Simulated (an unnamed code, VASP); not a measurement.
# TaSeS (TaSSe, 1T): VASP beside the unnamed code, part 3 of 3

One calculation is typed for both programs; each brings its own data sets. How far apart do they land? The cell is invented: As first built, before any earlier steps moved the atoms or strained the cell (in the runner's words): 3x3x1 conventional cells of the TaS2 type (27 atoms: 9 S, 9 Se, 9 Ta); S/Se share their sites, the best of 600 random draws by like-pair counts in two shells; start lattice by linear mixing of the end members' cells; atoms moved at random by 0.02 A. It may not be a known or stable phase. Of the first pair: The structure shown is the start of the unnamed-code relaxation below; VASP solves that cell, so the two are compared at the walk's first step.

VASP 6.6.1 and the unnamed code.

So far. Step 3 (VASP: single point, PBE, start cell, pair 1): The run ends at a pressure of 4.40 GPa, with forces up to 2.2 eV/Å.

## 6. VASP: single point, PBE, relaxed cell, pair 2

Level of this step: PBE; plane waves and PAW (S, Se, Ta_pv); invented cell (VASP).

The same cell, functional, mesh and smearing now go to VASP, with its own data sets.

INCAR

```
SYSTEM = TaSeS
PREC = Accurate
ENCUT = 500
EDIFF = 1E-06
NELM = 120
ISMEAR = 1
SIGMA = 0.15
LREAL = .FALSE.
ALGO = Normal
GGA = PE
NBANDS = 124
LASPH = .TRUE.
LORBIT = 11
LWAVE = .FALSE.
LCHARG = .FALSE.
ISIF = 2
GGA_COMPAT = .FALSE.
KPAR = 4
```

POSCAR

```
TaSeS
1.0
   10.3672920000     -0.0286670000     -0.0209280000
   -5.2084780000      8.9939030000      0.0257460000
   -0.0126700000      0.0106840000      6.7586010000
S Se Ta
9 9 9
Direct
    0.1083500000      0.2184800000      0.2249500000
    0.1154900000      0.5523800000      0.2086600000
    0.2183000000      0.4499800000      0.7912300000
    0.1144700000      0.8954200000      0.2008400000
    0.5585200000      0.1087000000      0.7666000000
    0.4476800000      0.8889100000      0.2399200000
    0.5564000000      0.7841200000      0.7648100000
    0.8830300000      0.1107400000      0.7644900000
    0.7789500000      0.8923000000      0.2384500000
    0.2210100000      0.1085500000      0.7641600000
    0.2265900000      0.7794800000      0.7456300000
    0.4417300000      0.2194400000      0.2420100000
    0.4436800000      0.5562900000      0.2483000000
    0.5591800000      0.4466800000      0.7776300000
    0.7801300000      0.2176100000      0.2695800000
    0.7778100000      0.5560100000      0.2277700000
    0.8886400000      0.4428600000      0.7570300000
    0.8874600000      0.7789600000      0.7579200000
    0.9805400000      0.0042300000      0.9979700000
    0.9836400000      0.3134000000      0.0022100000
    0.0115900000      0.6697800000      0.0094000000
    0.3534100000      0.9957600000      0.0012000000
    0.3216300000      0.3331800000      0.9914500000
    0.3520000000      0.6879300000      0.0017100000
    0.6669800000      0.0000900000      0.0042300000
    0.6688400000      0.3095100000      0.0053300000
    0.6650400000      0.6914100000      0.0015400000
```

KPOINTS

```
Automatic mesh
0
Gamma
3 3 4
0 0 0
```

Potentials, in the order of the species: S, Se and Ta_pv (PBE family, release 64).

Command:

```
> mpirun -np 4 vasp_std
```

The program printed:

```text
[banner, memory and clock lines left out]
running    4 mpi-ranks, on    1 nodes
[...]
[... a notice as in an earlier step ...]

 LDA part: xc-table for (Slater+PW92), standard interpolation
 POSCAR, INCAR and KPOINTS ok, starting setup
[...]
entering main loop
       N       E                     dE             d eps       ncg     rms          rms(c)
DAV:   1     0.172519421392E+04    0.17252E+04   -0.98623E+04  5320   0.148E+03
DAV:   2    -0.625598531904E+02   -0.17878E+04   -0.17371E+04  5628   0.355E+02
DAV:   3    -0.207545398280E+03   -0.14499E+03   -0.14109E+03  5776   0.897E+01
DAV:   4    -0.212852280323E+03   -0.53069E+01   -0.52432E+01  5576   0.172E+01
[...]
DAV:  17    -0.199863907594E+03   -0.92667E-05   -0.15799E-05  5224   0.137E-02    0.215E-02
DAV:  18    -0.199863910153E+03   -0.25587E-05   -0.70154E-06  5168   0.813E-03    0.118E-02
DAV:  19    -0.199863910750E+03   -0.59739E-06   -0.15728E-06  3096   0.505E-03
   1 F= -.19986391E+03 E0= -.19986170E+03  d E =-.664504E-02
```

Hardware: 4 MPI ranks of Intel Xeon 6975P-C (Granite Rapids), shared host.

OUTCAR, selected parts (step 6):

```text
  Total       -0.0245121      0.1194294      0.7426148      0.0250440     -0.0141966      0.0077743
  in kB       -0.0624193      0.3041237      1.8910485      0.0637739     -0.0361511      0.0197971
  external PRESSURE =       0.7109177 kB  Pullay stress =       0.0000000 kB

 POSITION                                       TOTAL-FORCE (eV/Angst)
 -----------------------------------------------------------------------------------
     -0.01750      1.96429      1.52370        -0.006752     -0.002159      0.011664
     -1.68238      4.96697      1.42205        -0.000925     -0.003102      0.014389
     -0.09056      4.04927      5.35462        -0.004267      0.000300     -0.009295
     -3.47958      8.05218      1.37806         0.003185     -0.005459      0.012999
      5.21447      0.96982      5.17225         0.004511      0.002577     -0.006313
      0.00832      7.98450      1.63504        -0.005569      0.002759      0.012840
      1.67460      7.04452      5.17759         0.003271      0.000359     -0.016434
      8.56816      0.97884      5.15125        -0.000568     -0.001677     -0.009606
      3.42506      8.00548      1.61826        -0.001319     -0.006991      0.006045
      1.71621      0.97812      5.16282         0.003653     -0.011878     -0.029406
     -1.72023      7.01204      5.05474        -0.005207      0.000713     -0.033572
      3.43353      1.96354      1.63205        -0.002365     -0.002788      0.031887
      1.69919      4.99315      1.68320         0.004017      0.002993      0.030346
      3.46081      4.00967      5.25549         0.013684     -0.001016     -0.025721
[...]
-----------------------------------------------------------------------------------
    total drift:                                0.000073      0.000158     -0.000712

  FREE ENERGIE OF THE ION-ELECTRON SYSTEM (eV)
  ---------------------------------------------------
  free  energy   TOTEN  =      -199.8639107499 eV

  energy  without entropy=     -199.8572657108  energy(sigma->0) =     -199.86169574

[... 1 part as in an earlier step ...]

[... 2 further parts left out ...]
[key lines of the parts left out:]
E-fermi :   3.7871
```

The run ends at a pressure of 0.07 GPa, with forces up to 0.034 eV/Å.

## 7. Differences

What differs besides the data sets and the points named for the pairs above, as far as they apply: the data sets hold 315 valence electrons in the unnamed code (on its default PAW (the set named soft_2) files) and 207 in VASP; the cutoff is 420 eV in the unnamed code and 500 eV in VASP; the unnamed code's pressure holds a Pulay correction, VASP's none. Total energies have different zeros and are not compared.

The two programs side by side:

```tsv
quantity	unnamed code	VASP	difference
pressure (GPa)	0.01	0.07	-0.07
```

The largest component of a force difference here is 30 meV/Å.

## 8. What came out

```
r.m.s. force difference (single point, PBE, start cell, pair 1)   : 2.0 % of the r.m.s. force
difference in pressure (single point, PBE, relaxed cell, pair 2)  : -0.065 GPa
r.m.s. force difference (single point, PBE, relaxed cell, pair 2) : 10 meV/Å
```

In words: The r.m.s. force difference is 10 meV/Å (single point, PBE, relaxed cell, pair 2), within the 12 meV/Å picked in this series as the mark of a large difference. The data sets hold unlike numbers of valence electrons (315 in the unnamed code and 207 in VASP), so part of the differences may come from the potentials. How closely two codes agree says nothing of how well the functional describes the real material.

[Lines on the potential files, build, host, timing and source positions are cut from VASP's logs without a mark.]

[Logs are printed without paths, hosts, clocks, repeated set-up lines and the standing remarks that a program may print on its own settings, such as how far it seeks lower states.]

[Hosts, paths, dates, database ids (printed as entryN), source tags and the programs' standing remarks are cut or masked in the printed files.]

[VASP runs that did not converge can be left out without a line of their own.]
